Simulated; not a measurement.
A crystal relaxed with r2SCAN in a PAW code has space group Fm-3m (No. 225) and a = 8.449 Å.

```
atom  site       x       y       z
   K    4b  0.5000  0.0000  0.0000
   K    8c  0.2500  0.2500  0.7500
  Xx    4a  0.0000  0.0000  0.0000
```

With r2SCAN the gap is 1.34 eV and direct, at Γ. The HSE06 gap is direct at Γ: 1.36 eV. Meshes: r2SCAN 6×6×6, HSE06 4×4×4. r2SCAN's ε∞ is 5.9 in all directions.

**Question.** Which element is Xx?
A. Nb
B. Sb
C. Bi
D. Ta

**Answer.** B. Xx is Sb: K₃Sb (started from an entry of an open crystallographic database). Around K lie 8 K at 3.66 Å and 6 Sb at 4.22 Å; around K lie 4 Sb at 3.66 Å and 4 K at 3.66 Å; around Sb lie 14 K at 3.66–4.22 Å.

The values are computed, spin-unpolarised, and not measurements.

Spin-orbit coupling is left out, which matters wherever the heavy atoms make up the band edges.

The meshes of the hybrids are coarse, so their gaps aren't converged to the digits shown.

Cost: 8 timed runs behind this (inputs of 4 atoms) took 2.6 s to 2 min of wall time each (median 16 s), on 2 threads of Intel Xeon Platinum 8375C (Ice Lake). The hosts were shared, so the times are rough. The program was a development build.
